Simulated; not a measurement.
Input of a run:

File input.yaml:

```yaml
crystal:
  lattice:
    - [4.61507137, 0.0, 0.0]
    - [0.0, 2.9551944, 0.0]
    - [0.0, 0.0, 4.947513]
  atoms:
    - { symbol: Au, position: [0.75, 0.5, 0.67588952] }
    - { symbol: Au, position: [0.25, 0.5, 0.32411048] }
    - { symbol: Ti, position: [0.75, 0.0, 0.17980949] }
    - { symbol: Ti, position: [0.25, 0.0, 0.82019051] }
kpoints:
  mp_grid: { grid: [6, 9, 6] }
scf:
  occupations: { method: fermi_dirac, width: 0.05 }
hamiltonian:
  xc: pbesol
  pseudopotentials: { kind: all_electron, lapw: { basis_error: 0.002 } }
output:
  forces: true
  stress: true
relax:
  f_tol: 0.005
  max_steps: 60
  cell: { p_target: 10 }
```

Potentials or basis: all-electron LAPW, scalar-relativistic.

Command:

```console
$ dft run input.yaml --threads 2 --pin off --max-ram 8192MiB --backend cpu --events-out ev --progress --plain --runs-dir out
```

(1) Estimate the relaxed volume.

(2) Estimate the relaxed cell.

(3) Predict the space group after relaxing (to 0.05 Å).

## Answers

(1) 15.36 Å³/atom.

(2) a = 4.540 Å, b = 2.787 Å, c = 4.855 Å, α = 90.00°, β = 90.00°, γ = 90.00°.

(3) Pmma (No. 51).

The PBEsol cell relaxation behind this (4 atoms in its input) took 80 s of wall time on 2 threads of AMD EPYC 9R45 (Zen 5), with a peak memory of 0.95 GiB. The host was shared with other jobs. The program was a development build.
